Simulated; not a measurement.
# KAgF4: one candidate structure, part 3 of 3

Aim: relax KAgF4 from this start, structure reported for this formula (I4/mcm, No. 140), and see where it ends.

DFT PBE, scalar-relativistic, plane waves, PAW. The steps go on from the part before.

## 4. Relaxing cell and atoms

File input.yaml:

```yaml
crystal:
  lattice:
    - [-3.022922288, 3.022922288, 5.8607738922]
    - [3.022922288, -3.022922288, 5.8607738922]
    - [3.022922288, 3.022922288, -5.8607738922]
  atoms:
    - { symbol: K, position: [0.25, 0.25, 0.0] }
    - { symbol: K, position: [0.75, 0.75, 0.0] }
    - { symbol: Ag, position: [0.5, 0.0, 0.5] }
    - { symbol: Ag, position: [0.0, 0.5, 0.5] }
    - { symbol: F, position: [0.7781401706, 0.2781401706, 0.8248341408] }
    - { symbol: F, position: [0.2781401706, 0.4533060298, 0.5] }
    - { symbol: F, position: [0.4533060298, 0.9533060298, 0.1751658592] }
    - { symbol: F, position: [0.9533060298, 0.7781401706, 0.5] }
    - { symbol: F, position: [0.7218598294, 0.5466939702, 0.5] }
    - { symbol: F, position: [0.2218598294, 0.7218598294, 0.1751658592] }
    - { symbol: F, position: [0.0466939702, 0.2218598294, 0.5] }
    - { symbol: F, position: [0.5466939702, 0.0466939702, 0.8248341408] }
basis:
  ecutwfc: 420
kpoints:
  mp_grid: { grid: [6, 6, 6] }
hamiltonian:
  xc: pbe
scf:
  occupations: { method: gaussian, width: 0.02 }
output:
  forces: true
  stress: true
  eigenvalues: true
  write_density: true
  write_potential: true
  elf: true
  volumetric_format: npy
relax:
  adjacent_minimum: "off"
  f_tol: 0.01
  max_steps: 80
  cell: { stress_tol: 0.05 }
```

The run is started by

```console
$ dft run input.yaml --threads 1 --pin off --max-ram 2560MiB --backend cpu --events-out ev --progress --plain --runs-dir out
```

Log:

```text
Warning: RAYON_NUM_THREADS=1 ignored (pool sized by the plan → 1); use --threads N
Engine: dft, aarch64-unknown-linux-gnu
Pseudopotentials: kind: paw
Pseudopotential: K, paw, valence charge 9, recommended cutoff 420 eV (normal), K.paw
Pseudopotential: Ag, paw, valence charge 19, recommended cutoff 420 eV (normal), Ag.paw
Pseudopotential: F, paw, valence charge 7, recommended cutoff 420 eV (normal), F.paw
Functional definition: PBE
  parameter kappa = 0.804
  parameter beta = 0.06672455060314922
  exchange = pbe_x(kappa = kappa, mu = beta*pi^2/3)
  correlation = pbe_c(beta = beta)
Crystal: 12 atoms, lattice volume = 214.224 Å³
Basis set: ecut = 420 eV, 4171 PW (Γ), exchange–correlation on 100×100×100 points (8 copies of the dense FFT grid, shifted against one another)
Bands: 68, of which v1, the nominal top of the filled ones, is band 56 counted from 1 (55 counted from 0)
Symmetry: 16 space group operations
Space group: I4/mcm (ITA 140), of the structure as read, at distance tolerance 6.0e-5 Å
k-points: 30 of 216
Non-local potential: K, projectors of the file, l = 0: 3, l = 1: 2, l = 2: 2
Non-local potential: Ag, projectors of the file, l = 0: 3, l = 1: 2, l = 2: 2, l = 3: 1
Non-local potential: F, projectors of the file, l = 0: 2, l = 1: 2, l = 2: 1
PAW form: soft (Blöchl's): semilocal exchange-correlation on the pseudo side does not see the compensation charge
PAW one-centre angular grid: K, 110 points (default); XC on 64 Gauss nodes
PAW one-centre angular grid: Ag, 590 points (default); XC on 64 Gauss nodes
PAW one-centre angular grid: F, 110 points (default); XC on 64 Gauss nodes
Initial density: superposition of atomic densities (neutral atoms: chi_scale 0, normalization atom), corrected by the library's trained network
Initial wavefunctions: pseudopotential atomic-orbital guess
Functional: x = pbe(κ = 0.804, μ = 0.2195149727645171), c = pbe(β = 0.06672455060314922)
SCF iter   1: F=—  HF=-24722.619916 eV  |F-HF|=—  |Δ(HF+E_count)|=         —  Δρ=1.23e-3  dr2=1.42e-3  ethr=1.77e-3  ⟨swp⟩=6.3  Hψ=7794  notcnv=0  defer=33
preconditioner: auto → Resta (q_TF=auto, 2.449 Å⁻¹)  ε∞=3.5  [insulator: Δε(μ)=1.806 eV  Ē_g=15.684 eV  σ=0.020 eV  W_gap=1.00  n_scr=60 (ndim 8)  ℏωp=24.9 eV  f_vac=0.235  D(μ)=0.00/eV (n_scr^D=0)  ε∞_Penn≈3.5]
SCF iter   2: F=—  HF=-24722.626085 eV  |F-HF|=—  |Δ(HF+E_count)|=   6.17e-3  Δρ=8.54e-4  dr2=7.47e-4  ethr=1.27e-6  ⟨swp⟩=2.9  Hψ=4464  notcnv=0  defer=203
SCF iter   3: F=—  HF=-24722.626903 eV  |F-HF|=—  |Δ(HF+E_count)|=   8.19e-4  Δρ=4.15e-4  dr2=2.35e-4  ethr=6.67e-7  ⟨swp⟩=2.0  Hψ=2765  notcnv=0  defer=203
SCF iter   4: F=—  HF=-24722.627241 eV  |F-HF|=—  |Δ(HF+E_count)|=   3.38e-4  Δρ=1.12e-4  dr2=2.18e-5  ethr=2.10e-7  ⟨swp⟩=2.0  Hψ=2807  notcnv=0  defer=203
SCF iter   5: F=—  HF=-24722.627144 eV  |F-HF|=—  |Δ(HF+E_count)|=   9.73e-5  Δρ=3.87e-5  dr2=4.15e-6  ethr=1.95e-8  ⟨swp⟩=2.5  Hψ=3033  notcnv=0  defer=203
SCF iter   6: F=—  HF=-24722.627147 eV  |F-HF|=—  |Δ(HF+E_count)|=   3.21e-6  Δρ=2.23e-5  dr2=6.76e-7  ethr=3.70e-9  ⟨swp⟩=2.0  Hψ=2736  notcnv=0  defer=203
SCF iter   7: F=-24722.627147 eV  HF=-24722.627147 eV  |F-HF|=8.03e-9  |Δ(HF+E_count)|=   6.09e-8  Δρ=2.87e-6  dr2=1.38e-8  ethr=8.93e-11  ⟨swp⟩=12.8  Hψ=15729  notcnv=0
SCF 1 converged in 7 iterations: F = -24722.627147 eV  dr2 = 1.38e-8
relax step   1: F+E_penalty+E_count = -24722.62714697 eV  Δ(F+E_penalty+E_count) = +0.000e0 eV  max|allowed force component| = 3.871e-4 eV/Å  Δτ_max = 0.0000 Å  P = +0.193 GPa  Ω = 214.224 Å³  (7 SCF iters, dr2 threshold 1.00e-7 eV, accepted)
Crystal: 12 atoms, lattice volume = 216.468 Å³
Basis set: ecut = 420 eV, 4235 PW (Γ), exchange–correlation on 100×100×100 points (8 copies of the dense FFT grid, shifted against one another)
Initial density: handed on by an earlier stage of this run
Initial wavefunctions: those handed on with the density
iter 1 solved again at ethr=3.26e-6 eV; its pass at ethr=3.10e-3 eV (dr2=3.65e-3 eV) is discarded
SCF iter   1: F=—  HF=-24722.623044 eV  |F-HF|=—  |Δ(HF+E_count)|=         —  Δρ=2.33e-3  dr2=3.65e-3  ethr=3.26e-6  ⟨swp⟩=2.7  Hψ=8283  notcnv=0
preconditioner: auto → Resta (q_TF=auto, 2.445 Å⁻¹)  ε∞=3.5  [insulator: Δε(μ)=1.817 eV  Ē_g=15.658 eV  σ=0.020 eV  W_gap=1.00  n_scr=60 (ndim 8)  ℏωp=24.7 eV  f_vac=0.239  D(μ)=0.00/eV (n_scr^D=0)  ε∞_Penn≈3.5]
SCF iter   2: F=—  HF=-24722.622352 eV  |F-HF|=—  |Δ(HF+E_count)|=   6.93e-4  Δρ=1.15e-3  dr2=8.62e-4  ethr=3.26e-6  ⟨swp⟩=2.0  Hψ=3035  notcnv=0
SCF iter   3: F=—  HF=-24722.622248 eV  |F-HF|=—  |Δ(HF+E_count)|=   1.04e-4  Δρ=4.89e-4  dr2=2.38e-4  ethr=7.70e-7  ⟨swp⟩=2.0  Hψ=2765  notcnv=0
SCF iter   4: F=—  HF=-24722.622209 eV  |F-HF|=—  |Δ(HF+E_count)|=   3.85e-5  Δρ=8.93e-5  dr2=2.10e-5  ethr=2.13e-7  ⟨swp⟩=2.0  Hψ=2947  notcnv=0
SCF iter   5: F=—  HF=-24722.622098 eV  |F-HF|=—  |Δ(HF+E_count)|=   1.12e-4  Δρ=4.22e-5  dr2=3.24e-6  ethr=1.88e-8  ⟨swp⟩=2.0  Hψ=3115  notcnv=0
SCF iter   6: F=—  HF=-24722.622097 eV  |F-HF|=—  |Δ(HF+E_count)|=   5.20e-7  Δρ=1.29e-5  dr2=2.26e-7  ethr=2.89e-9  ⟨swp⟩=2.8  Hψ=3594  notcnv=0
SCF iter   7: F=-24722.622097 eV  HF=-24722.622097 eV  |F-HF|=4.65e-9  |Δ(HF+E_count)|=   1.13e-7  Δρ=1.39e-6  dr2=4.62e-9  ethr=1.51e-10  ⟨swp⟩=9.8  Hψ=13261  notcnv=0
SCF 2 converged in 7 iterations: F = -24722.622097 eV  dr2 = 4.62e-9
relax step   2: F+E_penalty+E_count = -24722.62209727 eV  Δ(F+E_penalty+E_count) = +5.050e-3 eV  max|allowed force component| = 1.792e-3 eV/Å  Δτ_max = 0.0082 Å  P = -0.062 GPa  Ω = 216.468 Å³  energy of the carried Pulay correction = -6.780e-3 eV  (7 SCF iters, dr2 threshold 1.69e-7 eV, accepted)
Crystal: 12 atoms, lattice volume = 216.012 Å³
Basis set: ecut = 420 eV, 4195 PW (Γ), exchange–correlation on 100×100×100 points (8 copies of the dense FFT grid, shifted against one another)
iter 1 solved again at ethr=2.26e-7 eV; its pass at ethr=3.10e-3 eV (dr2=2.53e-4 eV) is discarded
SCF iter   1: F=—  HF=-24722.623697 eV  |F-HF|=—  |Δ(HF+E_count)|=         —  Δρ=6.56e-4  dr2=2.49e-4  ethr=2.26e-7  ⟨swp⟩=2.3  Hψ=7806  notcnv=0
preconditioner: auto → Resta (q_TF=auto, 2.445 Å⁻¹)  ε∞=3.5  [insulator: Δε(μ)=1.813 eV  Ē_g=15.658 eV  σ=0.020 eV  W_gap=1.00  n_scr=60 (ndim 8)  ℏωp=24.8 eV  f_vac=0.237  D(μ)=0.00/eV (n_scr^D=0)  ε∞_Penn≈3.5]
SCF iter   2: F=—  HF=-24722.623673 eV  |F-HF|=—  |Δ(HF+E_count)|=   2.40e-5  Δρ=3.38e-4  dr2=5.75e-5  ethr=2.22e-7  ⟨swp⟩=2.0  Hψ=2913  notcnv=0
SCF iter   3: F=—  HF=-24722.623659 eV  |F-HF|=—  |Δ(HF+E_count)|=   1.46e-5  Δρ=1.65e-4  dr2=1.42e-5  ethr=5.14e-8  ⟨swp⟩=2.0  Hψ=2918  notcnv=0
SCF iter   4: F=—  HF=-24722.623567 eV  |F-HF|=—  |Δ(HF+E_count)|=   9.16e-5  Δρ=2.20e-5  dr2=9.92e-7  ethr=1.26e-8  ⟨swp⟩=2.2  Hψ=3466  notcnv=0
SCF iter   5: F=—  HF=-24722.623567 eV  |F-HF|=—  |Δ(HF+E_count)|=   1.65e-7  Δρ=8.17e-6  dr2=1.22e-7  ethr=8.85e-10  ⟨swp⟩=2.0  Hψ=3088  notcnv=0
SCF iter   6: F=-24722.623567 eV  HF=-24722.623567 eV  |F-HF|=1.98e-9  |Δ(HF+E_count)|=   1.91e-8  Δρ=2.44e-6  dr2=9.38e-9  ethr=2.05e-11  ⟨swp⟩=9.5  Hψ=12713  notcnv=0
SCF 3 converged in 6 iterations: F = -24722.623567 eV  dr2 = 9.38e-9
relax step   3: F+E_penalty+E_count = -24722.62356705 eV  Δ(F+E_penalty+E_count) = -1.470e-3 eV  max|allowed force component| = 1.537e-3 eV/Å  Δτ_max = 0.0021 Å  P = -0.008 GPa  Ω = 216.012 Å³  energy of the carried Pulay correction = -5.458e-3 eV  (6 SCF iters, dr2 threshold 2.30e-8 eV, accepted)
[... 10 lines left out ...]
relax step   4: F+E_penalty+E_count = -24722.62926856 eV  Δ(F+E_penalty+E_count) = -5.702e-3 eV  max|allowed force component| = 1.356e-3 eV/Å  Δτ_max = 0.0000 Å  P = +0.048 GPa  Ω = 216.012 Å³  stress off target by 7.57e-2 GPa  SCF on the basis re-selected at this cell (its energy is not comparable with the rows above)  (6 SCF iters)
[... 13 lines left out ...]
relax step   5: F+E_penalty+E_count = -24722.62800132 eV  Δ(F+E_penalty+E_count) = +1.267e-3 eV  max|allowed force component| = 1.119e-3 eV/Å  Δτ_max = 0.0026 Å  P = +0.008 GPa  Ω = 216.484 Å³  energy of the carried Pulay correction = -1.467e-3 eV  (7 SCF iters, dr2 threshold 1.43e-8 eV, accepted)
iter 1 solved again at ethr=2.36e-7 eV; its pass at ethr=3.10e-3 eV (dr2=2.64e-4 eV) is discarded
SCF iter   1: F=—  HF=-24722.629607 eV  |F-HF|=—  |Δ(HF+E_count)|=         —  Δρ=3.34e-5  dr2=2.47e-7  ethr=2.36e-7  ⟨swp⟩=3.8  Hψ=13438  notcnv=0
preconditioner: auto → Resta (q_TF=auto, 2.444 Å⁻¹)  ε∞=3.5  [insulator: Δε(μ)=1.816 eV  Ē_g=15.652 eV  σ=0.020 eV  W_gap=1.00  n_scr=60 (ndim 8)  ℏωp=24.7 eV  f_vac=0.239  D(μ)=0.00/eV (n_scr^D=0)  ε∞_Penn≈3.5]
SCF iter   2: F=—  HF=-24722.629540 eV  |F-HF|=—  |Δ(HF+E_count)|=   6.66e-5  Δρ=1.57e-5  dr2=6.71e-8  ethr=2.20e-10  ⟨swp⟩=2.0  Hψ=3472  notcnv=0
SCF iter   3: F=—  HF=-24722.629549 eV  |F-HF|=—  |Δ(HF+E_count)|=   8.81e-6  Δρ=6.22e-6  dr2=1.59e-8  ethr=5.99e-11  ⟨swp⟩=2.0  Hψ=2806  notcnv=0
SCF iter   4: F=—  HF=-24722.629550 eV  |F-HF|=—  |Δ(HF+E_count)|=   1.13e-6  Δρ=9.44e-7  dr2=7.52e-10  ethr=1.42e-11  ⟨swp⟩=2.1  Hψ=2995  notcnv=0
SCF iter   5: F=-24722.629550 eV  HF=-24722.629550 eV  |F-HF|=3.64e-11  |Δ(HF+E_count)|=   1.28e-8  Δρ=2.00e-7  dr2=3.06e-11  ethr=1.00e-12  ⟨swp⟩=6.7  Hψ=9289  notcnv=0
SCF 6 converged in 5 iterations: F = -24722.629550 eV  dr2 = 3.06e-11
relax step   6: F+E_penalty+E_count = -24722.62955005 eV  Δ(F+E_penalty+E_count) = -1.549e-3 eV  max|allowed force component| = 1.064e-3 eV/Å  Δτ_max = 0.0000 Å  P = +0.015 GPa  Ω = 216.484 Å³  stress off target by 2.61e-2 GPa  SCF on the basis re-selected at this cell (its energy is not comparable with the rows above)  (5 SCF iters)
basis re-selected at this cell: Δ(F+E_penalty+E_count) = -1.549e-3 eV, ΔP = +0.007 GPa vs the last step (what re-selecting the basis moved, of the pressure what is left beyond the Pulay correction that the steps carried, after the strain that the cell walked since its last selection, with what the two solves' SCF thresholds leave and, on support functions, any second-order correction that the steps lacked; it is no measure of the basis error at this ecutwfc). This SCF's stress stands 2.61e-2 GPa from its target on what of the cell is left free (relax.cell.stress_tol is 5.00e-2 GPa) and its largest allowed force component is 1.06e-3 eV/Å (relax.f_tol is 1.00e-2 eV/Å): within both
SCF converged after 5 iterations
Free energy (F): -24722.629550 eV
Harris-Foulkes:  -24722.629550 eV  (|F-HF|=3.64e-11)
Internal energy: -24722.629550 eV  (E = F + TS)
E sigma→0 (E₀):  -24722.629550 eV
Fermi energy:    1.921058 eV
--- Per-component energies (eV) ---
  E_band       = -1570.143304
  E_kinetic    = 3193.139378
  E_local      = -14339.239896  (includes V_loc(G=0)·N_el)
  E_nonlocal   = 771.508557
  E_hartree    = 5902.907068
  E_xc         = -1273.054268
  E_vxc        = -1610.148864  (∫ρ·V_xc dr)
  E_paw        = -10960.900062  (= ΣΔE_a)
  E_vpaw       = -1391.233804  (= ΣTr[D̂ρ^β])
  E_aug_tail   = 0.016953  (compensation charges beyond the density's cutoff)
  E_ewald      = -8017.007279
  E_smearing   = -0.000000  (= −TS)
  E_closure    = -0.000000  (closes the sum)
  Σ components = -24722.629550   (vs F -24722.629550, Δ=0.00e0)
--- Forces (eV/Å), atoms counted from 1 ---
  atom   1  K     -0.00000000     0.00000000     0.00000000
  atom   2  K     -0.00000000     0.00000000    -0.00000000
  atom   3  Ag     0.00000000    -0.00000000    -0.00000000
  atom   4  Ag    -0.00000000    -0.00000000    -0.00000000
  atom   5  F     -0.00007701    -0.00007701    -0.00106445
  atom   6  F      0.00007701    -0.00007701    -0.00106445
  atom   7  F      0.00007701     0.00007701    -0.00106445
  atom   8  F     -0.00007701     0.00007701    -0.00106445
  atom   9  F     -0.00007701     0.00007701     0.00106445
  atom  10  F      0.00007701     0.00007701     0.00106445
  atom  11  F      0.00007701    -0.00007701     0.00106445
  atom  12  F     -0.00007701    -0.00007701     0.00106445
  max |Σ_I F_I| component: 1.95e-18 eV/Å
--- Stress (GPa, compression-positive) ---
        0.026132       0.000000       0.000000
        0.000000       0.026132      -0.000000
        0.000000      -0.000000      -0.008008
  P = ⅓ Tr σ = 0.0148 GPa (0.148 kbar)
--- Band table (eV; the first three rows and the last of 30) ---
  k-point 0: bands = ["-89.8635", "-89.8635", "-53.5923", "-53.5923", "-53.5864", "-53.5864", "-52.6734", "-52.6734", "-24.7460", "-24.7272", "-19.5473", "-19.4260", "-19.2914", "-19.2914", "-19.2131", "-19.1814", "-19.1814", "-19.1048", "-8.2896", "-8.2896", "-8.2744", "-8.2258", "-8.2258", "-8.2081", "-4.1878", "-4.1878", "-3.3548", "-3.3533", "-3.0777", "-3.0274", "-2.3602", "-2.1983", "-2.1983", "-2.0780", "-1.5016", "-1.3335", "-1.3335", "-1.0410", "-0.7415", "-0.7415", "-0.5258", "-0.2539", "-0.2446", "-0.1107", "0.0081", "0.0081", "0.0720", "0.0736", "0.3699", "0.3699", "0.6523", "0.6693", "0.6693", "0.8170", "0.9153", "0.9657", "2.9221", "2.9221", "6.9530", "10.7107", "10.7227", "10.7227", "11.1103", "11.3191", "12.0792", "12.2101", "12.3401", "13.0355"]
  k-point 1: bands = ["-89.8635", "-89.8635", "-53.5923", "-53.5923", "-53.5864", "-53.5864", "-52.6734", "-52.6734", "-24.7436", "-24.7294", "-19.5373", "-19.4415", "-19.2931", "-19.2874", "-19.1970", "-19.1823", "-19.1804", "-19.1189", "-8.2854", "-8.2733", "-8.2685", "-8.2418", "-8.2237", "-8.2172", "-4.2085", "-4.1814", "-3.3296", "-3.3214", "-3.0686", "-3.0364", "-2.3315", "-2.2363", "-2.2032", "-2.1109", "-1.4194", "-1.3638", "-1.3138", "-1.0919", "-0.7563", "-0.7213", "-0.4706", "-0.4326", "-0.2376", "-0.1467", "-0.0043", "0.0017", "0.0609", "0.2844", "0.3505", "0.3665", "0.6601", "0.6818", "0.6822", "0.7969", "0.8357", "0.9503", "2.8993", "2.9467", "7.2778", "10.0080", "10.3943", "11.0680", "11.3936", "11.5185", "12.1409", "12.2713", "12.5120", "12.7750"]
  k-point 2: bands = ["-89.8635", "-89.8635", "-53.5923", "-53.5923", "-53.5864", "-53.5864", "-52.6734", "-52.6734", "-24.7387", "-24.7340", "-19.5166", "-19.4696", "-19.2860", "-19.2795", "-19.1842", "-19.1820", "-19.1737", "-19.1488", "-8.2765", "-8.2730", "-8.2537", "-8.2401", "-8.2359", "-8.2222", "-4.2499", "-4.1736", "-3.2877", "-3.2649", "-3.0611", "-3.0255", "-2.2685", "-2.2298", "-2.2084", "-2.1716", "-1.4620", "-1.3242", "-1.2854", "-1.2287", "-0.7856", "-0.7391", "-0.5091", "-0.2344", "-0.2167", "-0.1317", "-0.1263", "-0.0124", "0.0259", "0.3131", "0.3404", "0.3547", "0.6672", "0.6698", "0.7101", "0.7657", "0.7744", "0.9539", "2.8530", "3.0063", "8.1285", "9.5617", "9.9936", "10.4465", "11.5173", "11.5853", "11.9079", "12.3346", "12.5811", "12.6997"]
  k-point 29: bands = ["-89.8635", "-89.8635", "-53.5923", "-53.5923", "-53.5864", "-53.5864", "-52.6734", "-52.6734", "-24.7455", "-24.7272", "-19.5483", "-19.4279", "-19.2731", "-19.2731", "-19.2135", "-19.2005", "-19.2005", "-19.1031", "-8.2754", "-8.2754", "-8.2673", "-8.2260", "-8.2260", "-8.2192", "-4.2044", "-4.2044", "-3.2496", "-3.1680", "-3.1538", "-2.9921", "-2.4472", "-2.1763", "-2.1763", "-2.0727", "-1.6271", "-1.3909", "-1.3909", "-1.2528", "-0.7800", "-0.7800", "-0.2945", "-0.2530", "-0.2298", "-0.0400", "-0.0232", "-0.0232", "-0.0191", "0.0492", "0.3685", "0.3685", "0.4946", "0.7392", "0.7392", "0.8232", "0.8347", "1.0129", "3.0124", "3.0124", "8.0013", "9.3865", "10.4792", "10.7085", "10.7085", "11.1241", "11.9478", "12.2030", "12.2308", "13.1484"]
--- Relaxed structure (4 steps of the walk, 4 accepted, 2 SCFs on fresh bases) ---
  F+E_penalty+E_count = -24722.62955005 eV   max|allowed force component| = 1.064e-3 eV/Å   (the final SCF, on the basis selected at the relaxed cell)
  cell:  # Å, volume = 216.4842 Å³
    - [-3.045351152927278, 3.045351152927278, 5.835681115847836]
    - [3.045351152927278, -3.045351152927278, 5.835681115847836]
    - [3.045351152927278, 3.045351152927278, -5.835681115847836]
  atoms:
    - { symbol: K, position: [0.25, 0.25, 5.9776714339709756e-21] }
    - { symbol: K, position: [0.7499999999999999, 0.7499999999999999, 5.9776714339709154e-21] }
    - { symbol: Ag, position: [0.49999999999999994, -1.2655361282754306e-20, 0.49999999999999994] }
    - { symbol: Ag, position: [2.171624946257891e-20, 0.49999999999999994, 0.49999999999999994] }
    - { symbol: F, position: [0.7774839615811637, 0.2774839615811639, 0.8225872497524293] }
    - { symbol: F, position: [0.27748396158116395, 0.4548967118287344, 0.49999999999999994] }
    - { symbol: F, position: [0.45489671182873437, 0.9548967118287345, 0.17741275024757056] }
    - { symbol: F, position: [0.9548967118287345, 0.7774839615811638, 0.5] }
    - { symbol: F, position: [0.722516038418836, 0.5451032881712654, 0.5] }
    - { symbol: F, position: [0.22251603841883597, 0.7225160384188358, 0.1774127502475705] }
    - { symbol: F, position: [0.04510328817126552, 0.22251603841883602, 0.4999999999999999] }
    - { symbol: F, position: [0.5451032881712654, 0.04510328817126549, 0.8225872497524293] }
```

Wall time 3.2 min (1 thread of Arm Neoverse V1, shared host); peak memory 0.67 GiB.

Relaxation path:

| step | E - E(step 1) (eV/cell) | largest force component (eV/Å) | pressure (GPa) | volume (Å³) |
| --- | --- | --- | --- | --- |
| 1 | 0.0000 | 0.0004 | 0.19 | 214.22 |
| 2 | 0.0050 | 0.0018 | -0.06 | 216.47 |
| 3 | 0.0036 | 0.0015 | -0.01 | 216.01 |
| 4 | -0.0021 | 0.0014 | 0.05 | 216.01 |
| 5 | -0.0009 | 0.0011 | 0.01 | 216.48 |
| 6 | -0.0024 | 0.0011 | 0.01 | 216.48 |

Step 1 is the start. Steps 4, 6 each repeat the geometry before them on a plane-wave basis chosen anew, so the energy can jump there without any move. The walk judges its steps with a correction for the finite basis (Pulay term) that this column leaves out, so accepted steps can climb here and lower ones be refused.

Lengths and angles in the start's conventional setting:

|  | before | after | change |
| --- | --- | --- | --- |
| a (Å) | 6.046 | 6.091 | +0.7 % |
| b (Å) | 6.046 | 6.091 | +0.7 % |
| c (Å) | 11.722 | 11.671 | -0.4 % |
| volume (Å³/atom) | 17.85 | 18.04 | +1.1 % |
| shortest distance (Å) | 1.941 | 1.941 | 0.0 % |
| space group (0.01 Å) | I4/mcm | I4/mcm | same |

Forces and stress were held to the start's 16 operations: a distortion of lower symmetry was not tested.

Axes a, b and c in the maps are those of this run's conventional cell (a, b, c = 6.091, 6.091, 11.671 Å).

Density in a lattice plane of the grid's cell (edges 6.09 and 11.67 Å, at 0.000 of the third edge), which holds K and Ag.

Values in e/Å³, 12 rows by 6 columns:
```
 0.01  0.03  0.25  0.68  0.25  0.03
 0.49  0.07  0.11  0.04  0.11  0.07
 4.12  0.43  0.01  0.00  0.01  0.43
 0.49  0.07  0.11  0.04  0.11  0.07
 0.01  0.03  0.25  0.68  0.25  0.03
 0.00  0.01  0.62 20.53  0.62  0.01
 0.01  0.03  0.25  0.68  0.25  0.03
 0.49  0.07  0.11  0.04  0.11  0.07
 4.12  0.43  0.01  0.00  0.01  0.43
 0.49  0.07  0.11  0.04  0.11  0.07
 0.01  0.03  0.25  0.68  0.25  0.03
 0.00  0.01  0.62 20.53  0.62  0.01
```
Columns run along the first of these edges and rows up along the second, over one cell in 6 and 12 even steps from the bottom left corner. Atoms in the plane (fractional): K at (0.00, 0.25), K at (0.00, 0.75), Ag at (0.50, 0.50), Ag at (0.50, 0.00).

ELF in the same plane.

Values, 12 rows by 6 columns:
```
0.00 0.05 0.21 0.25 0.20 0.05
0.78 0.03 0.38 0.02 0.38 0.04
0.51 0.71 0.00 0.00 0.00 0.70
0.78 0.03 0.38 0.02 0.38 0.03
0.00 0.05 0.21 0.25 0.20 0.05
0.00 0.01 0.31 0.87 0.31 0.01
0.00 0.05 0.20 0.25 0.21 0.05
0.78 0.03 0.38 0.02 0.38 0.03
0.51 0.70 0.00 0.00 0.00 0.71
0.78 0.04 0.38 0.02 0.38 0.03
0.00 0.05 0.20 0.25 0.21 0.05
0.00 0.01 0.31 0.87 0.31 0.01
```
Columns run along the first of these edges and rows up along the second, over one cell in 6 and 12 even steps from the bottom left corner. Atoms in the plane (fractional): K at (0.00, 0.25), K at (0.00, 0.75), Ag at (0.50, 0.50), Ag at (0.50, 0.00).

Both are smooth fields of the valence electrons: close to the nuclei they are not physical.

Maxima of ELF outside the ion cores: 0.84 beside F, off the lines to its neighbours, 0.6 Å from F.

## 5. Results

What follows sums up all 3 parts. Changes of volume or cell count from the first structure of part 1.

Formation energies count from the elements, computed with the same settings in runs not shown here.

```
                          quantity                                                                       value
               cell (conventional)  a = 6.091 Å, b = 6.091 Å, c = 11.671 Å, α = 90.00°, β = 90.00°, γ = 90.00°
                       space group                                                            I4/mcm (No. 140)
                            volume                                                               18.04 Å³/atom
                   gap on the mesh                                                                     1.82 eV
formation energy from the elements                                                              -1.768 eV/atom
```

The space group stayed I4/mcm, and from the first guess the volume went from 16.46 to 18.04 Å³/atom. With -1.77 eV/atom it lies under the elements, which doesn't yet make it stable against other compounds of them.

The gaps are Kohn-Sham values of a semilocal functional, not quasiparticle or optical gaps. Such gaps usually fall short of the measured ones.
